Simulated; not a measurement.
The following input was run with an electronic-structure code.

```yaml
crystal:
  lattice:
    - [13.5, 0.0, 0.0]
    - [0.0, 13.2, 0.0]
    - [0.0, 0.0, 9.5443387761]
  atoms:
    - { symbol: Ca, position: [0.5833193416, 0.5, 0.0] }
    - { symbol: F, position: [0.4166806584, 0.5, 0.5833333333] }
    - { symbol: F, position: [0.5, 0.3524068186, 0.4166666667] }
    - { symbol: Ca, position: [0.4166806584, 0.5, 0.3333333333] }
    - { symbol: F, position: [0.5833193416, 0.5, 0.25] }
    - { symbol: F, position: [0.6666386832, 0.3524068186, 0.0833333333] }
    - { symbol: F, position: [0.5, 0.6475931814, 0.4166666667] }
    - { symbol: F, position: [0.3333613168, 0.3524068186, 0.75] }
    - { symbol: Ca, position: [0.3333613168, 0.3524068186, 0.0] }
    - { symbol: Ca, position: [0.6666386832, 0.3524068186, 0.3333333333] }
    - { symbol: Ca, position: [0.5, 0.6475931814, 0.6666666667] }
    - { symbol: F, position: [0.5, 0.3524068186, 0.9166666667] }
    - { symbol: F, position: [0.4166806584, 0.5, 0.0833333333] }
    - { symbol: Ca, position: [0.5, 0.3524068186, 0.6666666667] }
    - { symbol: F, position: [0.3333613168, 0.3524068186, 0.25] }
    - { symbol: F, position: [0.6666386832, 0.3524068186, 0.5833333333] }
    - { symbol: F, position: [0.5, 0.6475931814, 0.9166666667] }
    - { symbol: F, position: [0.5833193416, 0.5, 0.75] }
basis:
  ecutwfc: 420
kpoints:
  mp_grid: { grid: [1, 1, 4] }
hamiltonian:
  xc: pbe
scf:
  occupations: { method: gaussian, width: 0.05 }
output:
  forces: true
  stress: true
  eigenvalues: true
  populations: true
  write_density: true
  write_potential: true
  elf: true
  volumetric_format: npy
relax:
  adjacent_minimum: "off"
  f_tol: 0.02
  max_steps: 45
  cell: { fix: [a, b, alpha, beta, gamma], stress_tol: 0.03 }
```

Launched with
```bash
dft run input.yaml --threads 4 --pin off --max-ram 11264MiB --backend cpu --events-out ev --progress --plain --runs-dir out
```

Theory: DFT PBE, scalar-relativistic, plane waves, PAW.

From the run's log, abridged:

```
Pseudopotentials: kind: paw
Pseudopotential: Ca, paw, valence charge 10, recommended cutoff 420 eV (normal)
Pseudopotential: F, paw, valence charge 7, recommended cutoff 420 eV (normal)
Functional definition: PBE
Crystal: 18 atoms, lattice volume = 1700.801 Å³
Basis set: ecut = 420 eV, 33203 PW (Γ), exchange–correlation on 192×180×128 points (8 copies of the dense FFT grid, shifted against one another)
Bands: 90, of which v1, the nominal top of the filled ones, is band 72 counted from 1 (71 counted from 0)
Symmetry: 2 space group operations
Space group: P2 (ITA 3), of the structure as read, at distance tolerance 1.2e-4 Å
k-points: 3 of 4
Initial density: superposition of atomic densities (neutral atoms: chi_scale 0, normalization atom), corrected by the library's trained network
Initial wavefunctions: pseudopotential atomic-orbital guess
Functional: x = pbe(κ = 0.804, μ = 0.21951497), c = pbe(β = 0.06672455)
SCF iter   1: F=—  HF=-20628.225833 eV  |F-HF|=—  |Δ(HF+E_count)|=         —  Δρ=1.20e-3  dr2=3.06e-2  ethr=1.77e-3  ⟨swp⟩=10.3  Hψ=1454  notcnv=0  defer=10
SCF iter   2: F=—  HF=-20628.244528 eV  |F-HF|=—  |Δ(HF+E_count)|=   1.87e-2  Δρ=1.07e-3  dr2=1.46e-2  ethr=2.13e-5  ⟨swp⟩=2.0  Hψ=537  notcnv=0  defer=27
SCF iter   3: F=—  HF=-20628.244768 eV  |F-HF|=—  |Δ(HF+E_count)|=   2.39e-4  Δρ=2.42e-4  dr2=1.11e-3  ethr=1.02e-5  ⟨swp⟩=2.0  Hψ=377  notcnv=0  defer=27
SCF iter   4: F=—  HF=-20628.250590 eV  |F-HF|=—  |Δ(HF+E_count)|=   5.82e-3  Δρ=7.77e-5  dr2=1.23e-4  ethr=7.72e-7  ⟨swp⟩=3.0  Hψ=390  notcnv=0  defer=27
SCF iter   5: F=—  HF=-20628.251239 eV  |F-HF|=—  |Δ(HF+E_count)|=   6.49e-4  Δρ=4.06e-5  dr2=2.07e-5  ethr=8.53e-8  ⟨swp⟩=3.0  Hψ=477  notcnv=0  defer=27
SCF iter   6: F=—  HF=-20628.251278 eV  |F-HF|=—  |Δ(HF+E_count)|=   3.92e-5  Δρ=1.79e-5  dr2=2.67e-6  ethr=1.44e-8  ⟨swp⟩=2.0  Hψ=477  notcnv=0  defer=27
SCF iter   7: F=—  HF=-20628.251278 eV  |F-HF|=—  |Δ(HF+E_count)|=   3.69e-7  Δρ=3.96e-6  dr2=1.40e-7  ethr=1.86e-9  ⟨swp⟩=2.0  Hψ=405  notcnv=0  defer=27
SCF iter   8: F=-20628.251278 eV  HF=-20628.251278 eV  |F-HF|=2.92e-8  |Δ(HF+E_count)|=   1.36e-7  Δρ=2.37e-6  dr2=6.06e-8  ethr=6.94e-11  ⟨swp⟩=19.7  Hψ=2213  notcnv=0
SCF 1 converged in 8 iterations: F = -20628.251278 eV  dr2 = 6.06e-8
relax step   1: F+E_penalty+E_count = -20628.25127844 eV  Δ(F+E_penalty+E_count) = +0.000e0 eV  max|allowed force component| = 2.434e0 eV/Å  Δτ_max = 0.0000 Å  P = -1.433 GPa  Ω = 1700.801 Å³  fix = [a, b, alpha, beta, gamma]  reactions: a -0.885, b -0.885 GPa; beta +0.005 GPa/rad (8 SCF iters, dr2 threshold 1.00e-7 eV, accepted)
Crystal: 18 atoms, lattice volume = 1672.872 Å³
Basis set: ecut = 420 eV, 32715 PW (Γ), exchange–correlation on 192×180×128 points (8 copies of the dense FFT grid, shifted against one another)
Initial density: handed on by an earlier stage of this run
Initial wavefunctions: those handed on with the density
SCF iter   1: F=—  HF=-20630.946995 eV  |F-HF|=—  |Δ(HF+E_count)|=         —  Δρ=5.46e-3  dr2=9.36e-1  ethr=6.51e-4  ⟨swp⟩=3.0  Hψ=1647  notcnv=0
SCF iter   2: F=—  HF=-20630.659724 eV  |F-HF|=—  |Δ(HF+E_count)|=   2.87e-1  Δρ=2.37e-3  dr2=1.00e-1  ethr=6.50e-4  ⟨swp⟩=3.7  Hψ=761  notcnv=0  defer=39
SCF iter   3: F=—  HF=-20630.687656 eV  |F-HF|=—  |Δ(HF+E_count)|=   2.79e-2  Δρ=1.26e-3  dr2=1.75e-2  ethr=6.96e-5  ⟨swp⟩=4.0  Hψ=373  notcnv=0  defer=39
SCF iter   4: F=—  HF=-20630.694156 eV  |F-HF|=—  |Δ(HF+E_count)|=   6.50e-3  Δρ=5.57e-4  dr2=3.71e-3  ethr=1.22e-5  ⟨swp⟩=3.7  Hψ=459  notcnv=0  defer=39
SCF iter   5: F=—  HF=-20630.696195 eV  |F-HF|=—  |Δ(HF+E_count)|=   2.04e-3  Δρ=1.49e-4  dr2=2.94e-4  ethr=2.58e-6  ⟨swp⟩=3.0  Hψ=392  notcnv=0  defer=39
SCF iter   6: F=—  HF=-20630.696607 eV  |F-HF|=—  |Δ(HF+E_count)|=   4.12e-4  Δρ=6.87e-5  dr2=4.98e-5  ethr=2.04e-7  ⟨swp⟩=2.0  Hψ=488  notcnv=0  defer=39
SCF iter   7: F=-20630.696604 eV  HF=-20630.696603 eV  |F-HF|=5.94e-7  |Δ(HF+E_count)|=   4.02e-6  Δρ=1.11e-5  dr2=9.53e-7  ethr=1.25e-9  ⟨swp⟩=27.7  Hψ=2928  notcnv=0
SCF iter   8: F=-20630.696604 eV  HF=-20630.696604 eV  |F-HF|=7.73e-8  |Δ(HF+E_count)|=   6.83e-7  Δρ=2.50e-6  dr2=5.94e-8  ethr=6.62e-10  ⟨swp⟩=10.0  Hψ=1856  notcnv=0
SCF iter   9: F=-20630.696604 eV  HF=-20630.696604 eV  |F-HF|=2.82e-9  |Δ(HF+E_count)|=   8.71e-8  Δρ=4.88e-7  dr2=2.91e-9  ethr=4.13e-11  ⟨swp⟩=8.0  Hψ=1659  notcnv=0
SCF 2 converged in 9 iterations: F = -20630.696604 eV  dr2 = 2.91e-9
relax step   2: F+E_penalty+E_count = -20630.69660379 eV  Δ(F+E_penalty+E_count) = -2.445e0 eV  max|allowed force component| = 5.327e-1 eV/Å  Δτ_max = 0.1948 Å  P = -0.636 GPa  Ω = 1672.872 Å³  energy of the carried Pulay correction = +1.508e-2 eV  fix = [a, b, alpha, beta, gamma]  reactions: a -0.258, b -0.258 GPa; beta +0.003 GPa/rad (9 SCF iters, dr2 threshold 1.80e-6 eV, accepted)
Crystal: 18 atoms, lattice volume = 1620.409 Å³
Basis set: ecut = 420 eV, 31667 PW (Γ), exchange–correlation on 192×180×128 points (8 copies of the dense FFT grid, shifted against one another)
SCF iter   1: F=—  HF=-20631.386605 eV  |F-HF|=—  |Δ(HF+E_count)|=         —  Δρ=5.17e-3  dr2=4.52e-1  ethr=3.15e-4  ⟨swp⟩=3.0  Hψ=1365  notcnv=0
SCF iter   2: F=—  HF=-20631.271009 eV  |F-HF|=—  |Δ(HF+E_count)|=   1.16e-1  Δρ=2.36e-3  dr2=7.47e-2  ethr=3.14e-4  ⟨swp⟩=4.0  Hψ=475  notcnv=0
SCF iter   3: F=—  HF=-20631.281550 eV  |F-HF|=—  |Δ(HF+E_count)|=   1.05e-2  Δρ=1.53e-3  dr2=2.48e-2  ethr=5.19e-5  ⟨swp⟩=4.0  Hψ=529  notcnv=0
SCF iter   4: F=—  HF=-20631.277977 eV  |F-HF|=—  |Δ(HF+E_count)|=   3.57e-3  Δρ=3.40e-4  dr2=8.45e-4  ethr=1.72e-5  ⟨swp⟩=2.0  Hψ=490  notcnv=0  defer=14
SCF iter   5: F=—  HF=-20631.278740 eV  |F-HF|=—  |Δ(HF+E_count)|=   7.62e-4  Δρ=8.99e-5  dr2=7.80e-5  ethr=5.87e-7  ⟨swp⟩=2.7  Hψ=459  notcnv=0  defer=14
SCF iter   6: F=—  HF=-20631.278738 eV  |F-HF|=—  |Δ(HF+E_count)|=   1.88e-6  Δρ=3.02e-5  dr2=8.80e-6  ethr=5.42e-8  ⟨swp⟩=2.0  Hψ=458  notcnv=0  defer=14
SCF iter   7: F=-20631.278739 eV  HF=-20631.278739 eV  |F-HF|=3.30e-7  |Δ(HF+E_count)|=   1.14e-6  Δρ=7.57e-6  dr2=4.37e-7  ethr=1.25e-9  ⟨swp⟩=20.0  Hψ=2539  notcnv=0
SCF iter   8: F=-20631.278739 eV  HF=-20631.278739 eV  |F-HF|=2.12e-8  |Δ(HF+E_count)|=   4.11e-7  Δρ=1.40e-6  dr2=1.76e-8  ethr=3.04e-10  ⟨swp⟩=8.0  Hψ=1844  notcnv=0
SCF iter   9: F=-20631.278739 eV  HF=-20631.278739 eV  |F-HF|=7.24e-10  |Δ(HF+E_count)|=   2.48e-8  Δρ=2.12e-7  dr2=5.70e-10  ethr=1.22e-11  ⟨swp⟩=6.7  Hψ=1643  notcnv=0
SCF 3 converged in 9 iterations: F = -20631.278739 eV  dr2 = 5.70e-10
relax step   3: F+E_penalty+E_count = -20631.27873949 eV  Δ(F+E_penalty+E_count) = -5.821e-1 eV  max|allowed force component| = 3.097e-1 eV/Å  Δτ_max = 0.1363 Å  P = +0.242 GPa  Ω = 1620.409 Å³  energy of the carried Pulay correction = +4.409e-2 eV  fix = [a, b, alpha, beta, gamma]  reactions: a +0.326, b +0.324 GPa; beta +0.002 GPa/rad (9 SCF iters, dr2 threshold 1.80e-6 eV, accepted)
Crystal: 18 atoms, lattice volume = 1594.649 Å³
   ...
SCF iter   5: F=—  HF=-20632.722858 eV  |F-HF|=—  |Δ(HF+E_count)|=   1.37e-4  Δρ=4.40e-6  dr2=1.58e-7  ethr=1.63e-9  ⟨swp⟩=2.0  Hψ=365  notcnv=0
SCF iter   6: F=—  HF=-20632.722858 eV  |F-HF|=—  |Δ(HF+E_count)|=   1.27e-8  Δρ=2.10e-6  dr2=3.61e-8  ethr=1.09e-10  ⟨swp⟩=2.0  Hψ=468  notcnv=0
SCF iter   7: F=—  HF=-20632.722858 eV  |F-HF|=—  |Δ(HF+E_count)|=   6.47e-9  Δρ=4.66e-7  dr2=9.05e-10  ethr=2.50e-11  ⟨swp⟩=2.0  Hψ=468  notcnv=0
SCF iter   8: F=-20632.722858 eV  HF=-20632.722858 eV  |F-HF|=3.64e-11  |Δ(HF+E_count)|=  9.35e-10  Δρ=9.67e-8  dr2=4.54e-11  ethr=1.00e-12  ⟨swp⟩=15.0  Hψ=1860  notcnv=0
SCF 23 converged in 8 iterations: F = -20632.722858 eV  dr2 = 4.54e-11
relax step  23: F+E_penalty+E_count = -20632.72285804 eV  Δ(F+E_penalty+E_count) = -2.985e-3 eV  max|allowed force component| = 1.438e-2 eV/Å  Δτ_max = 0.0110 Å  P = +0.006 GPa  Ω = 1374.025 Å³  energy of the carried Pulay correction = +1.322e-2 eV  fix = [a, b, alpha, beta, gamma]  reactions: a +0.011, b +0.009 GPa; beta +0.000 GPa/rad (8 SCF iters, accepted)
SCF iter   1: F=—  HF=-20632.712373 eV  |F-HF|=—  |Δ(HF+E_count)|=         —  Δρ=6.61e-5  dr2=8.49e-6  ethr=3.07e-6  ⟨swp⟩=4.7  Hψ=2299  notcnv=0
SCF iter   2: F=—  HF=-20632.712162 eV  |F-HF|=—  |Δ(HF+E_count)|=   2.10e-4  Δρ=2.97e-5  dr2=3.16e-6  ethr=5.90e-9  ⟨swp⟩=2.0  Hψ=474  notcnv=0
SCF iter   3: F=—  HF=-20632.712164 eV  |F-HF|=—  |Δ(HF+E_count)|=   1.57e-6  Δρ=1.55e-5  dr2=5.43e-7  ethr=2.20e-9  ⟨swp⟩=2.0  Hψ=378  notcnv=0
SCF iter   4: F=—  HF=-20632.712164 eV  |F-HF|=—  |Δ(HF+E_count)|=   4.86e-7  Δρ=1.21e-6  dr2=8.69e-9  ethr=3.77e-10  ⟨swp⟩=2.0  Hψ=468  notcnv=0
SCF iter   5: F=—  HF=-20632.712164 eV  |F-HF|=—  |Δ(HF+E_count)|=   2.38e-9  Δρ=6.25e-7  dr2=2.33e-9  ethr=6.03e-12  ⟨swp⟩=2.0  Hψ=468  notcnv=0
SCF iter   6: F=—  HF=-20632.712164 eV  |F-HF|=—  |Δ(HF+E_count)|=  4.80e-10  Δρ=2.02e-7  dr2=1.76e-10  ethr=1.62e-12  ⟨swp⟩=2.0  Hψ=378  notcnv=0
SCF iter   7: F=-20632.712164 eV  HF=-20632.712164 eV  |F-HF|=3.64e-11  |Δ(HF+E_count)|=  1.86e-10  Δρ=7.32e-8  dr2=2.16e-11  ethr=1.00e-12  ⟨swp⟩=13.3  Hψ=1531  notcnv=0
SCF 24 converged in 7 iterations: F = -20632.712164 eV  dr2 = 2.16e-11
Crystal: 18 atoms, lattice volume = 1367.409 Å³
Basis set: ecut = 420 eV, 26689 PW (Γ), exchange–correlation on 192×180×108 points (8 copies of the dense FFT grid, shifted against one another)
SCF iter   1: F=—  HF=-20632.718037 eV  |F-HF|=—  |Δ(HF+E_count)|=         —  Δρ=4.21e-4  dr2=3.12e-3  ethr=2.53e-6  ⟨swp⟩=2.7  Hψ=1161  notcnv=0
SCF iter   2: F=—  HF=-20632.717260 eV  |F-HF|=—  |Δ(HF+E_count)|=   7.78e-4  Δρ=2.34e-4  dr2=5.61e-4  ethr=2.16e-6  ⟨swp⟩=2.0  Hψ=378  notcnv=0
SCF iter   3: F=—  HF=-20632.717218 eV  |F-HF|=—  |Δ(HF+E_count)|=   4.14e-5  Δρ=1.31e-4  dr2=1.84e-4  ethr=3.90e-7  ⟨swp⟩=2.0  Hψ=451  notcnv=0
SCF iter   4: F=—  HF=-20632.717198 eV  |F-HF|=—  |Δ(HF+E_count)|=   2.03e-5  Δρ=2.58e-5  dr2=4.59e-6  ethr=1.28e-7  ⟨swp⟩=2.0  Hψ=421  notcnv=0
SCF iter   5: F=—  HF=-20632.717015 eV  |F-HF|=—  |Δ(HF+E_count)|=   1.83e-4  Δρ=8.94e-6  dr2=6.54e-7  ethr=3.19e-9  ⟨swp⟩=2.0  Hψ=483  notcnv=0
SCF iter   6: F=—  HF=-20632.717015 eV  |F-HF|=—  |Δ(HF+E_count)|=   6.28e-8  Δρ=3.25e-6  dr2=6.83e-8  ethr=4.54e-10  ⟨swp⟩=2.0  Hψ=468  notcnv=0
SCF iter   7: F=—  HF=-20632.717015 eV  |F-HF|=—  |Δ(HF+E_count)|=   4.90e-9  Δρ=1.01e-6  dr2=3.59e-9  ethr=4.74e-11  ⟨swp⟩=2.0  Hψ=468  notcnv=0
SCF iter   8: F=-20632.717015 eV  HF=-20632.717015 eV  |F-HF|=1.78e-10  |Δ(HF+E_count)|=   6.80e-9  Δρ=1.69e-7  dr2=1.43e-10  ethr=1.73e-12  ⟨swp⟩=16.0  Hψ=1964  notcnv=0
SCF 25 converged in 8 iterations: F = -20632.717015 eV  dr2 = 1.43e-10
relax step  25: F+E_penalty+E_count = -20632.71701486 eV  Δ(F+E_penalty+E_count) = -4.851e-3 eV  max|allowed force component| = 1.119e-2 eV/Å  Δτ_max = 0.0152 Å  P = +0.003 GPa  Ω = 1367.409 Å³  energy of the carried Pulay correction = +4.129e-3 eV  fix = [a, b, alpha, beta, gamma]  reactions: a +0.004, b +0.002 GPa; beta -0.002 GPa/rad (8 SCF iters, dr2 threshold 2.48e-9 eV, accepted)
SCF iter   1: F=—  HF=-20632.712749 eV  |F-HF|=—  |Δ(HF+E_count)|=         —  Δρ=2.76e-5  dr2=1.50e-6  ethr=3.31e-6  ⟨swp⟩=5.0  Hψ=2298  notcnv=0
SCF iter   2: F=—  HF=-20632.712573 eV  |F-HF|=—  |Δ(HF+E_count)|=   1.76e-4  Δρ=1.27e-5  dr2=6.12e-7  ethr=1.04e-9  ⟨swp⟩=3.0  Hψ=501  notcnv=0
SCF iter   3: F=—  HF=-20632.712573 eV  |F-HF|=—  |Δ(HF+E_count)|=   3.00e-7  Δρ=6.80e-6  dr2=1.11e-7  ethr=4.25e-10  ⟨swp⟩=2.0  Hψ=397  notcnv=0
SCF iter   4: F=—  HF=-20632.712573 eV  |F-HF|=—  |Δ(HF+E_count)|=   9.98e-8  Δρ=5.53e-7  dr2=2.02e-9  ethr=7.73e-11  ⟨swp⟩=2.3  Hψ=464  notcnv=0
SCF iter   5: F=—  HF=-20632.712573 eV  |F-HF|=—  |Δ(HF+E_count)|=  4.04e-10  Δρ=2.76e-7  dr2=4.23e-10  ethr=1.40e-12  ⟨swp⟩=2.0  Hψ=468  notcnv=0
SCF iter   6: F=-20632.712573 eV  HF=-20632.712573 eV  |F-HF|=2.91e-11  |Δ(HF+E_count)|=  1.60e-10  Δρ=9.68e-8  dr2=4.17e-11  ethr=1.00e-12  ⟨swp⟩=11.3  Hψ=1758  notcnv=0
SCF 26 converged in 6 iterations: F = -20632.712573 eV  dr2 = 4.17e-11
WARN: The output density's exchange-correlation potential varies sharply where the density is thin. Do not read a vacuum level from v_tot or v_xc, or from such a field of the output density. On a cell that repeats whose density bears no net charge and no dipole along the vacuum's axis use v_es (v_loc + v_h of the components); under efield.dipole_correction with no amplitude use v_es + v_field, which holds any external_charges[].barrier, or the levels of the report's work_function block, which leave it out; under a non-zero efield.amplitude the vacuum is tilted and has no level; on a cell that repeats and bears such a dipole with no correction it is tilted too, and efield.dipole_correction wi ...
SCF converged after 6 iterations
Free energy (F): -20632.712573 eV
Harris-Foulkes:  -20632.712573 eV  (|F-HF|=2.91e-11)
Internal energy: -20632.712573 eV  (E = F + TS)
E sigma→0 (E₀):  -20632.712573 eV
Fermi energy:    -2.798731 eV
--- Per-component energies (eV) ---
  E_band       = -2455.687078
  E_kinetic    = 4155.132645
  E_local      = -49628.225786  (includes V_loc(G=0)·N_el)
  E_nonlocal   = 1260.561266
  E_hartree    = 22600.928291
  E_xc         = -1790.210581
  E_vxc        = -2265.964277  (∫ρ·V_xc dr)
  E_paw        = -7555.792753  (= ΣΔE_a)
  E_vpaw       = -1179.072464  (= ΣTr[D̂ρ^β])
  E_aug_tail   = 0.024723  (compensation charges beyond the density's cutoff)
  E_ewald      = 10324.869623
  E_smearing   =  0.000000  (= −TS)
--- Forces (eV/Å), atoms counted from 1 ---
  atom   1  Ca     0.00850181    -0.00211332    -0.00634619
  atom   2  F      0.00240735     0.00307038    -0.00187919
  atom   3  F     -0.00127102    -0.00242103    -0.00077567
  atom   4  Ca    -0.00850181    -0.00211332     0.00634619
  atom   5  F     -0.00001356     0.00178104     0.00215278
  atom   6  F     -0.00147645     0.00205751     0.00159669
  atom   7  F     -0.00026991     0.00676459    -0.00588780
  atom   8  F      0.00167255    -0.00016800     0.00587816
  atom   9  Ca    -0.00203182    -0.00573421    -0.00604540
  atom  10  Ca     0.00203182    -0.00573421     0.00604540
  atom  11  Ca     0.00000000    -0.01119719     0.00000000
  atom  12  F      0.00127102    -0.00242103     0.00077567
  atom  13  F      0.00001356     0.00178104    -0.00215278
  atom  14  Ca     0.00000000     0.00472373     0.00000000
  atom  15  F      0.00147645     0.00205751    -0.00159669
  atom  16  F     -0.00167255    -0.00016800    -0.00587816
  atom  17  F      0.00026991     0.00676459     0.00588780
  atom  18  F     -0.00240735     0.00307038     0.00187919
--- Stress (GPa, compression-positive) ---
        0.003862       0.000000       0.001919
        0.000000       0.001027       0.000000
        0.001919       0.000000      -0.006110
  P = ⅓ Tr σ = -0.0004 GPa (-0.004 kbar)
--- Band table (eV) ---
  k-point 0: bands = ["-42.8487", "-42.5503", "-42.5369", "-42.4855", "-42.3320", "-42.3256", "-26.2622", "-26.2096", "-26.0410", "-26.0053", "-25.7725", "-25.7254", "-25.6875", "-25.6050", "-25.4064", "-25.4020", "-25.0791", "-25.0445", "-23.9549", "-23.6984", "-23.6017", "-23.5957", "-23.5529", "-23.4588", "-23.4582", "-23.4083", "-23.3325", "-23.2680", "-23.0750", "-23.0632", "-23.0222", "-22.9665", "-22.8789", "-22.7054", "-22.6327", "-22.4452", "-8.0336", "-7.9342", "-7.8492", "-7.7564", "-7.6387", "-7.5869", "-7.5857", "-7.5270", "-7.4085", "-7.3053", "-7.2327", "-7.1941", "-7.0057", "-6.9051", "-6.8876", "-6.8433", "-6.8362", "-6.7593", "-6.7175", "-6.6625", "-6.6112", "-6.5610", "-6. ...
  k-point 1: bands = ["-42.8487", "-42.5492", "-42.5381", "-42.4856", "-42.3324", "-42.3251", "-26.2765", "-26.1888", "-26.0465", "-25.9727", "-25.7893", "-25.7495", "-25.7405", "-25.5615", "-25.4500", "-25.3089", "-25.1056", "-25.0544", "-23.9571", "-23.6991", "-23.6051", "-23.5715", "-23.5438", "-23.4819", "-23.4403", "-23.3685", "-23.3403", "-23.2796", "-23.1535", "-23.0710", "-23.0095", "-22.9883", "-22.7937", "-22.7431", "-22.5953", "-22.4741", "-7.9811", "-7.8663", "-7.8092", "-7.7483", "-7.6785", "-7.6448", "-7.5372", "-7.5179", "-7.4466", "-7.2990", "-7.2878", "-7.1761", "-7.0790", "-6.9226", "-6.8891", "-6.8338", "-6.8122", "-6.7538", "-6.7002", "-6.6516", "-6.6129", "-6.5698", "-6. ...
  k-point 2: bands = ["-42.8487", "-42.5477", "-42.5396", "-42.4856", "-42.3328", "-42.3246", "-26.2861", "-26.1739", "-26.0512", "-25.9090", "-25.8186", "-25.7995", "-25.7707", "-25.5768", "-25.3582", "-25.2755", "-25.1950", "-25.0325", "-23.9594", "-23.6980", "-23.6089", "-23.5681", "-23.5290", "-23.4742", "-23.4126", "-23.3609", "-23.3292", "-23.2853", "-23.2493", "-23.0681", "-22.9965", "-22.9334", "-22.8917", "-22.6509", "-22.5759", "-22.5226", "-7.8826", "-7.8345", "-7.7561", "-7.7367", "-7.7030", "-7.6251", "-7.6153", "-7.5253", "-7.4475", "-7.3686", "-7.2833", "-7.1361", "-7.1306", "-6.9479", "-6.8835", "-6.8329", "-6.8097", "-6.7861", "-6.6691", "-6.6585", "-6.6064", "-6.5770", "-6. ...
--- Relaxed structure (23 steps of the walk, 23 accepted, 3 SCFs on fresh bases) ---
  F+E_penalty+E_count = -20632.71257333 eV   max|allowed force component| = 1.120e-2 eV/Å   (the final SCF, on the basis selected at the relaxed cell)
  cell:  # Å, volume = 1367.4091 Å³
    - [13.5, -1.57154070e-127, 1.12992781e-112]
    - [-1.53661758e-127, 13.2, 0.0]
    - [7.98845468e-113, 0.0, 7.67345189]
  atoms:
    - { symbol: Ca, position: [0.60764230, 0.52522659, 0.01576206] }
    - { symbol: F, position: [0.40664311, 0.48352136, 0.60289833] }
    - { symbol: F, position: [0.45318114, 0.33711797, 0.33229228] }
    - { symbol: Ca, position: [0.39235769, 0.52522659, 0.31757127] }
    - { symbol: F, position: [0.56393893, 0.50852456, 0.30817806] }
    - { symbol: F, position: [0.72609374, 0.43235103, 0.12576130] }
    - { symbol: F, position: [0.42277698, 0.67306602, 0.44057008] }
    - { symbol: F, position: [0.37726131, 0.27410847, 0.80758735] }
    - { symbol: Ca, position: [0.37881931, 0.34269897, 0.06160581] }
    - { symbol: Ca, position: [0.62118068, 0.34269897, 0.27172752] }
    - { symbol: Ca, position: [0.5, 0.61812174, 0.66666666] }
    - { symbol: F, position: [0.54681885, 0.33711797, 1.00104104] }
    - { symbol: F, position: [0.43606106, 0.50852456, 0.02515527] }
    - { symbol: Ca, position: [0.5, 0.34308914, 0.66666666] }
    - { symbol: F, position: [0.27390625, 0.43235103, 0.20757202] }
    - { symbol: F, position: [0.62273868, 0.27410847, 0.52574597] }
    - { symbol: F, position: [0.57722301, 0.67306602, 0.89276324] }
    - { symbol: F, position: [0.59335688, 0.48352136, 0.73043499] }
--- Löwdin populations: 18 sites ---
  site symbol q [e]
     0     Ca      8.1988
     1      F      7.7769
     2      F      7.7772
     3     Ca      8.1988
     4      F      7.7752
     5      F      7.7873
     6      F      7.7910
     7      F      7.7902
     8     Ca      8.1792
     9     Ca      8.1792
    10     Ca      8.1648
    11      F      7.7772
    12      F      7.7752
    13     Ca      8.2029
    14      F      7.7873
    15      F      7.7902
    16      F      7.7910
    17      F      7.7769
  spilling = 0.010282 (of n_electrons = 144.000000)
```

The relaxation met its thresholds.

The run took 5.1 min on 4 threads of Intel(R) Xeon(R) Platinum 8375C CPU @ 2.90GHz (Ice Lake), on a shared host, peak memory 2.1 GiB.